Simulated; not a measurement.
**BPO₄: ¹⁷O NMR of the central transition**

Cell: an entry of the Crystallography Open Database (COD) whose atoms were relaxed with PBE, the cell held.

Space group P3_121 (No. 152); a = 4.4605, c = 9.9000 Å, γ = 120.00°.

```csv
site,Wyckoff,site symmetry,x,y,z
B,3a,.2.,0.4633,0.0000,0.3333
P,3b,.2.,0.4625,0.0000,0.8333
O7,6c,1,0.4018,0.2870,0.8884
O13,6c,1,0.4037,0.2748,0.3829
```

One atom of each set is listed.

The numbers come from a DFT calculation (PBE, plane waves and PAW, scalar-relativistic, 420 eV cutoff, Γ-centred 5×5×2 k-points, Fermi–Dirac smearing 0.02 eV).

¹⁷O has I = 5/2 and Q = -25.58 mb (Pyykkö 2018); at 23.5 T its Larmor frequency is ν₀ = 135.7 MHz. Only the quadrupole interaction is simulated: positions count from each site's isotropic chemical shift, and J coupling is left out, as are shift anisotropy and dipolar coupling, which fast spinning averages.

Task: Simulate the second-order pattern (fast magic-angle spinning, Gaussian broadening 0.1 kHz) of site O7 (1 B at 1.47 Å, 1 P at 1.53 Å, angle 136°).

Result: The calculation gives C_Q = -8.15 MHz and η = 0.31, so ν_Q = 1.22 MHz and the centre of gravity lies at -22.4 ppm (-3.03 kHz).

offset (kHz), height and a bar:
```
   -7.840          0 
   -7.640          0 
   -7.440          5 ##
   -7.240          7 ##
   -7.040          7 ##
   -6.841          8 ##
   -6.641          8 ##
   -6.441          8 ##
   -6.241          8 ##
   -6.041          8 ###
   -5.841          9 ###
   -5.642          9 ###
   -5.442         14 ####
   -5.242         34 ##########
   -5.042         37 ###########
   -4.842         41 ############
   -4.642         47 ##############
   -4.442         59 ##################
   -4.243         97 #############################
   -4.043         76 #######################
   -3.843         64 ###################
   -3.643         59 ##################
   -3.443         56 #################
   -3.243         55 #################
   -3.044         55 #################
   -2.844         56 #################
   -2.644         57 #################
   -2.444         60 ##################
   -2.244         65 ####################
   -2.044         75 ######################
   -1.845        100 ##############################
   -1.645         81 ########################
   -1.445         66 ####################
   -1.245         59 ##################
   -1.045         54 ################
   -0.845         50 ###############
   -0.645         46 ##############
   -0.446         12 ###
   -0.246          0 
   -0.046          0
```

At O7 V_zz runs parallel to the line that joins its two neighbours (within 5°).

At this cell the PBE pressure is 5 GPa, so with PBE the cell would grow if it were relaxed.

The relaxation (7 steps) took 1.9 min of wall time (1.9 min of CPU time) and 0.44 GiB at its peak, on 1 thread of Arm Neoverse N1 (aarch64; 36 cores open to the job, memory cap 3.0 GiB, no GPU), a shared host with a load of 0.9 a core.
